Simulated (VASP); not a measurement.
# TaS2 (P6_3/mmc) in VASP: reference runs

Reference runs on TaS2: the cell as given and a disturbed copy.

All numbers are computed with VASP 6.6.1; they aren't measurements. Logs are shortened: lines on timing, memory, paths and dates and some standing lists are left out, and cuts for length are marked.

## (1) The crystal as given

The structure is hexagonal, space group P6_3/mmc (No. 194). The conventional cell has a = 3.339 Å, b = 3.339 Å, c = 12.551 Å, α = 90.00°, β = 90.00°, γ = 120.00°. Ta (site symmetry -6m2) is surrounded by 6 S at 2.47 Å. S (site symmetry 3m) is surrounded by 3 Ta at 2.47 Å.

The cell is a database's computed one.

## (2) Single point, PBE

Contents of INCAR:

```
PREC     = Accurate       # precision mode
ENCUT    = 520            # plane-wave cutoff, eV
EDIFF    = 1E-7           # SCF threshold, eV
ISMEAR   = -1             # smearing method
SIGMA    = 0.05           # smearing width, eV
LREAL    = False          # projectors in reciprocal space
LASPH    = True           # aspherical terms in the spheres
NELM     = 100            # most SCF steps
ALGO     = Normal         # electronic algorithm
ISIF     = 2              # what is computed and relaxed
LWAVE    = False          # write WAVECAR
LCHARG   = False          # write CHGCAR
GGA      = PE             # functional
NBANDS   = 32             # bands
```

Contents of KPOINTS:

```
regular mesh
0
Gamma
  9 9 3
```

Contents of POSCAR:

```
TaS2
1.0
    3.3385202152      0.0000000000      0.0000000000
   -1.6692601076      2.8912433174      0.0000000000
    0.0000000000      0.0000000000     12.5510734900
Ta S
2 4
Direct
    0.0000000000      0.0000000000      0.7500000000
    0.0000000000      0.0000000000      0.2500000000
    0.3333333333      0.6666666667      0.3734672200
    0.6666666667      0.3333333333      0.8734672200
    0.6666666667      0.3333333333      0.6265327800
    0.3333333333      0.6666666667      0.1265327800
```

Potentials or basis: VASP PAW PBE potentials, release 64 (Ta_pv, S).

Started as:

```sh
cat potpaw_PBE.64/Ta_pv/POTCAR potpaw_PBE.64/S/POTCAR > POTCAR
mpirun -np 1 vasp_std > vasp.out
```

OUTCAR:

```text
PREC = Accurate
   ENCUT = 520
   EDIFF = 1E-7
   ISMEAR = -1
   LREAL = False
   LASPH = True
   NELM = 100
   ISIF = 2
   GGA = PE

 ion  position               nearest neighbor table
   1  0.000  0.000  0.750-   4 2.47   5 2.47   4 2.47   5 2.47   4 2.47   5 2.47
   2  0.000  0.000  0.250-   3 2.47   6 2.47   3 2.47   6 2.47   3 2.47   6 2.47
   3  0.333  0.667  0.373-   2 2.47   2 2.47   2 2.47
   4  0.667  0.333  0.873-   1 2.47   1 2.47   1 2.47
   5  0.667  0.333  0.627-   1 2.47   1 2.47   1 2.47
   6  0.333  0.667  0.127-   2 2.47   2 2.47   2 2.47

  LATTYP: Found a hexagonal cell.
 ALAT       =     3.3385202152
 C/A-ratio  =     3.7594720658

  Lattice vectors:

 A1 = (   3.3385202152,   0.0000000000,   0.0000000000)
 A2 = (  -1.6692601076,   2.8912433174,   0.0000000000)
 A3 = (   0.0000000000,   0.0000000000,  12.5510734900)

Analysis of symmetry for initial positions (statically):
=====================================================================
 Subroutine PRICEL returns:
 Original cell was already a primitive cell.

 Routine SETGRP: Setting up the symmetry group for a
 hexagonal supercell.

 Subroutine GETGRP returns: Found 24 space group operations
 (whereof 12 operations were pure point group operations)
 out of a pool of 24 trial point group operations.

The static configuration has the point symmetry D_3d.
 The point group associated with its full space group is D_6h.

Analysis of symmetry for dynamics (positions and initial velocities):
=====================================================================
 Subroutine PRICEL returns:
 Original cell was already a primitive cell.

 Routine SETGRP: Setting up the symmetry group for a
 hexagonal supercell.

 Subroutine GETGRP returns: Found 24 space group operations
 (whereof 12 operations were pure point group operations)
 out of a pool of 24 trial point group operations.

The dynamic configuration has the point symmetry D_3d.
 The point group associated with its full space group is D_6h.

 Subroutine INISYM returns: Found 24 space group operations
 (whereof 12 operations are pure point group operations),
 and found     1 'primitive' translations

----------------------------------------------------------------------------------------

                                     Primitive cell

  volume of cell :     121.1489

  direct lattice vectors                    reciprocal lattice vectors
     3.338520215  0.000000000  0.000000000     0.299533906  0.172935981  0.000000000
    -1.669260108  2.891243317  0.000000000     0.000000000  0.345871962  0.000000000
     0.000000000  0.000000000 12.551073490     0.000000000  0.000000000  0.079674460

  length of vectors
     3.338520215  3.338520215 12.551073490     0.345871962  0.345871962  0.079674460

  position of ions in fractional coordinates (direct lattice)
     0.000000000  0.000000000  0.750000000
     0.000000000  0.000000000  0.250000000
     0.333333333  0.666666667  0.373467220
     0.666666667  0.333333333  0.873467220
     0.666666667  0.333333333  0.626532780
     0.333333333  0.666666667  0.126532780

  ion indices of the primitive-cell ions
   primitive index   ion index
                 1           1
                 2           2
                 3           3
                 4           4
                 5           5
                 6           6

----------------------------------------------------------------------------------------

 KPOINTS: regular mesh

Automatic generation of k-mesh.
 Grid dimensions read from file:
 generate k-points for:    9    9    3

 Generating k-lattice:

  Cartesian coordinates                     Fractional coordinates (reciprocal lattice)
     0.033281545  0.019215109  0.000000000     0.111111111  0.000000000  0.000000000
     0.000000000  0.038430218  0.000000000     0.000000000  0.111111111  0.000000000
     0.000000000  0.000000000  0.026558153     0.000000000  0.000000000  0.333333333

  Length of vectors
     0.038430218  0.038430218  0.026558153

  Shift w.r.t. Gamma in fractional coordinates (k-lattice)
     0.000000000  0.000000000  0.000000000

 Subroutine IBZKPT returns following result:
 ===========================================

 Found     24 irreducible k-points:

 Following reciprocal coordinates:
            Coordinates               Weight
  0.000000  0.000000  0.000000      1.000000
  0.111111 -0.000000  0.000000      6.000000
  0.222222 -0.000000  0.000000      6.000000
  0.333333 -0.000000  0.000000      6.000000
  0.444444 -0.000000  0.000000      6.000000
  0.111111  0.111111  0.000000      6.000000
[... 16 lines left out ...]
  0.333333  0.222222  0.333333     24.000000
  0.333333  0.333333  0.333333      4.000000
   k-points           NKPTS =     24   k-points in BZ     NKDIM =     24   number of bands    NBANDS=     32
   number of dos      NEDOS =    301   number of ions     NIONS =      6
   total plane-waves  NPLWV =  75264
   dimension x,y,z NGX =    28 NGY =   28 NGZ =   96
   dimension x,y,z NGXF=    56 NGYF=   56 NGZF=  192
   ions per type =               2   4
   NGX,Y,Z   is equivalent  to a cutoff of  13.94, 13.94, 12.72 a.u.
   NGXF,Y,Z  is equivalent  to a cutoff of  27.89, 27.89, 25.43 a.u.
 SYSTEM =  unknown system
   PREC   = accura    normal or accurate (medium, high low for compatibility)
   ISTART =      0    job   : 0-new  1-cont  2-samecut
   ICHARG =      2    charge: 1-file 2-atom 10-const
   ISPIN  =      1    spin polarized calculation?
   LNONCOLLINEAR =      F non collinear calculations
   LSORBIT =      F    spin-orbit coupling
   LASPH  =      T    aspherical Exc in radial PAW
   ENCUT  =  520.0 eV  38.22 Ry    6.18 a.u.   6.21  6.21 23.34*2*pi/ulx,y,z
   NELM   =    100;   NELMIN=  2; NELMDL= -5     # of ELM steps
   EDIFF  = 0.1E-06   stopping-criterion for ELM
   LREAL  =      F    real-space projection
   EDIFFG = 0.1E-05   stopping-criterion for IOM
   NSW    =      0    number of steps for IOM
   IBRION =     -1    ionic relax: 0-MD 1-quasi-New 2-CG
   NFREE  =      0    steps in history (QN), initial steepest desc. (CG)
   ISIF   =      2    stress and relaxation
   ISYM   =      2    0-nonsym 1-usesym 2-fastsym
   POTIM  = 0.5000    time-step for ionic-motion
   TEBEG  =    0.0;   TEEND  =   0.0 temperature during run
   PSTRESS=    0.0 pullay stress
   NELECT =      46.0000    total number of electrons
   NUPDOWN=      -1.0000    fix difference up-down
   EMIN   =  10.00;   EMAX   =-10.00  energy-range for DOS
   EFERMI =   0.00;   METHOD = LEGACY
   ISMEAR =    -1;   SIGMA  =   0.05  broadening in eV -4-tet -1-fermi 0-gaus
   EFERMI_NEDOS =   21; number of points for ismear=-14 and -15
   IALGO  =     38    algorithm
   IMIX   =      4    mixing-type and parameters
     AMIX     =   0.40;   BMIX     =  1.00
     AMIX_MAG =   1.60;   BMIX_MAG =  1.00
  volume/ion in A,a.u.               =      20.19       136.26
  Fermi-wavevector in a.u.,A,eV,Ry     =   1.185462  2.240198 19.120538  1.405320
  Thomas-Fermi vector in A             =   2.321655
   LORBIT       =      0    0 simple, 1 ext, 2 COOP (PROOUT), +10 PAW based schemes
   GGA     = PE    functional components
   LHFCALC =     F    Hartree Fock is set to
   AEXX    =    0.0000 exact exchange contribution
   IVDW    =     0    specifies the selected vdW correction
   LEPSILON=     F    determine dielectric tensor
   LRPA    =     F    only Hartree local field effects (RPA)
 non-spin polarized calculation
  energy-cutoff  :      520.00
  volume of cell :      121.15
 maximum number of plane-waves:      3290
 NGX is ok and might be reduce to    28
   NGX = 13   NGY = 13   NGZ = 47

 number of electron      45.9999995 magnetization

 Free energy of the ion-electron system (eV)
  ---------------------------------------------------
  ext. energy  EPLUGINS =         0.00000000
  ---------------------------------------------------
  free energy    TOTEN  =       -46.44164839 eV

  energy without entropy =      -46.40462755  energy(sigma->0) =      -46.42313797

 E-fermi :   4.2554     XC(G=0): -10.1792

 val. band max:        4.2305826063   @ k =   0.4444   0.1111   0.3333
 cond. band min:       4.3335383398   @ k =   0.4444   0.1111   0.3333
 fundamental gap:      0.1029557335
 Fermi energy:         4.2554121008

 k-point     1 :       0.0000    0.0000    0.0000
  band No.  band energies     occupation
      1     -30.2738      2.00000
      2     -30.2738      2.00000
      3     -30.1658      2.00000
      4     -30.1658      2.00000
      5     -30.1658      2.00000
      6     -30.1658      2.00000
[... 24 lines left out ...]
     31       7.6618      0.00000
     32       7.6618      0.00000

 k-point     2 :       0.1111   -0.0000    0.0000
  band No.  band energies     occupation
      1     -30.2672      2.00000
      2     -30.2672      2.00000
      3     -30.2011      2.00000
      4     -30.2011      2.00000
      5     -30.1739      2.00000
      6     -30.1739      2.00000
[... 24 lines left out ...]
     31       7.7870      0.00000
     32       7.9270      0.00000

 k-point     3 :       0.2222   -0.0000    0.0000
  band No.  band energies     occupation
      1     -30.2893      2.00000
      2     -30.2893      2.00000
      3     -30.2504      2.00000
      4     -30.2504      2.00000
      5     -30.1943      2.00000
      6     -30.1943      2.00000
[... 24 lines left out ...]
     31       8.4951      0.00000
     32       8.6851      0.00000

 k-point     4 :       0.3333   -0.0000    0.0000
  band No.  band energies     occupation
      1     -30.3877      2.00000
      2     -30.3877      2.00000
      3     -30.2313      2.00000
      4     -30.2313      2.00000
      5     -30.2174      2.00000
      6     -30.2174      2.00000
[... 654 lines left out ...]
     31       9.6301      0.00000
     32       9.6636      0.00000

 k-point    23 :       0.3333    0.2222    0.3333
  band No.  band energies     occupation
      1     -30.4164      2.00000
      2     -30.4164      2.00000
      3     -30.3032      2.00000
      4     -30.3032      2.00000
      5     -30.2133      2.00000
      6     -30.2133      2.00000
[... 24 lines left out ...]
     31       9.6353      0.00000
     32       9.7405      0.00000

 k-point    24 :       0.3333    0.3333    0.3333
  band No.  band energies     occupation
      1     -30.3884      2.00000
      2     -30.3884      2.00000
      3     -30.3526      2.00000
      4     -30.3526      2.00000
      5     -30.2099      2.00000
      6     -30.2099      2.00000
[... 24 lines left out ...]
     31      10.0860      0.00000
     32      10.0860      0.00000

------------------------ aborting loop because EDIFF is reached ----------------------------------------

  FORCE on cell =-STRESS in cart. coord.  units (eV):
  Direction    XX          YY          ZZ          XY          YZ          ZX
  --------------------------------------------------------------------------------------
  -------------------------------------------------------------------------------------
  Total        0.6023397      0.6023397      2.0055142      0.0000000      0.0000000      0.0000000
  in kB        7.9658574      7.9658574     26.5226434      0.0000000      0.0000000      0.0000000
  external PRESSURE =      14.1514527 kB  Pullay stress =       0.0000000 kB

 VOLUME and BASIS-vectors are now :
 -----------------------------------------------------------------------------
  energy-cutoff  :      520.00
  volume of cell :      121.15
      direct lattice vectors                 reciprocal lattice vectors
     3.338520215  0.000000000  0.000000000     0.299533906  0.172935981  0.000000000
    -1.669260108  2.891243317  0.000000000     0.000000000  0.345871962  0.000000000
     0.000000000  0.000000000 12.551073490     0.000000000  0.000000000  0.079674460

 POSITION                                       TOTAL-FORCE (eV/Angst)
 -----------------------------------------------------------------------------------
      0.00000      0.00000      9.41331        -0.000000      0.000000     -0.000000
      0.00000      0.00000      3.13777        -0.000000     -0.000000     -0.000000
     -0.00000      1.92750      4.68741         0.000000      0.000000      0.200480
      1.66926      0.96375     10.96295        -0.000000      0.000000      0.200480
      1.66926      0.96375      7.86366        -0.000000     -0.000000     -0.200480
     -0.00000      1.92750      1.58812         0.000000      0.000000     -0.200480
 -----------------------------------------------------------------------------------
    total drift:                                0.000000      0.000000      0.000000

  FREE ENERGIE OF THE ION-ELECTRON SYSTEM (eV)
  ---------------------------------------------------
  free  energy   TOTEN  =       -46.4416483948 eV

  energy  without entropy=      -46.4046275513  energy(sigma->0) =      -46.42313797
```

It took 1.9 min on 1 thread of Intel Xeon Platinum 8488C (Sapphire Rapids), shared host; peak memory 0.29 GiB.

What came out:

* Free energy: -46.4416 eV
* Pressure: 1.4 GPa
* Largest force: 0.200 eV/Å
* Band gap on the k mesh: none (metal or under the smearing width)

Forces in eV/Å, atoms in the order of the input:
```
Ta   0.000  0.000  0.000
Ta   0.000  0.000  0.000
S    0.000  0.000  0.200
S    0.000  0.000  0.200
S    0.000  0.000 -0.200
S    0.000  0.000 -0.200
```

Stress tensor (GPa, compression positive):
```
0.80 0.00 0.00
0.00 0.80 0.00
0.00 0.00 2.65
```

Levels at points of the mesh, in eV from the Fermi level:
```
           k point  band 18  band 19  band 20  band 21  band 22  band 23  band 24  band 25  band 26  band 27
(0.00, 0.00, 0.00)    -1.37    -1.37    -1.35    -1.35    -0.46     0.73     1.61     3.18     3.18     3.31
```

Caveat: this functional lacks dispersion, which binds the layers, so the pressure and a relaxed spacing across them are unreliable. The run has no spin-orbit coupling, so splittings on Ta are missing.

## (3) Single point, PBE (atoms moved at random, drawn with an rms of 0.05 Å)

Contents of INCAR:

```
  PREC = Accurate
  ENCUT = 520
  EDIFF = 1E-7
  ISMEAR = -1
  SIGMA = 0.05
  LREAL = False
  LASPH = True
  NELM = 100
  ALGO = Normal
  ISIF = 2
  LWAVE = False
  LCHARG = False
  GGA = PE
  NBANDS = 32
```

Contents of KPOINTS:

```
Automatic mesh
0
Gamma
  9 9 3
```

Contents of POSCAR:

```
TaS2
1.0
    3.3385202152      0.0000000000      0.0000000000
   -1.6692601076      2.8912433174      0.0000000000
    0.0000000000      0.0000000000     12.5510734900
Ta S
2 4
Direct
   -0.0180850000     -0.0133620000      0.7516810000
    0.0002040000      0.0075390000      0.2492450000
    0.3246630000      0.6688720000      0.3744700000
    0.6934120000      0.3555490000      0.8705340000
    0.6632620000      0.3310340000      0.6255100000
    0.3207140000      0.6490430000      0.1258640000
```

Potentials or basis: VASP PAW PBE potentials, release 64 (Ta_pv, S).

Started as:

```sh
cat potpaw_PBE.64/Ta_pv/POTCAR potpaw_PBE.64/S/POTCAR > POTCAR
mpirun -np 1 vasp_std > vasp.out
```

Run time: 7.6 min. Hardware: 1 thread of Intel Xeon Platinum 8488C (Sapphire Rapids), shared host; peak memory 0.51 GiB.

The run converged. Its results:

```yaml
Free_energy: -46.3139 eV
Pressure: 1.9 GPa
Largest_force: 1.796 eV/Å
Band_gap_on_the_k_mesh: none (metal or under the smearing width)
```

Forces in eV/Å, atoms in the order of the input:
```
Ta   0.903  1.048 -1.147
Ta  -0.148 -0.613  0.321
S    0.133  0.117 -0.134
S   -0.605 -0.791  1.111
S   -0.304 -0.257  0.058
S    0.021  0.496 -0.211
```

Stress tensor (GPa, compression positive):
```
 0.35 -0.74 -0.28
-0.74  2.14 -1.76
-0.28 -1.76  3.23
```

Levels at points of the mesh, in eV from the Fermi level:
| k point | band 19 | band 20 | band 21 | band 22 | band 23 | band 24 | band 25 | band 26 | band 27 | band 28 |
| --- | --- | --- | --- | --- | --- | --- | --- | --- | --- | --- |
| (0.00, 0.00, 0.00) | -1.53 | -1.17 | -1.06 | -0.51 | 0.69 | 1.56 | 2.69 | 2.99 | 3.01 | 3.17 |

Spin-orbit coupling is left out, which matters for the levels of Ta.
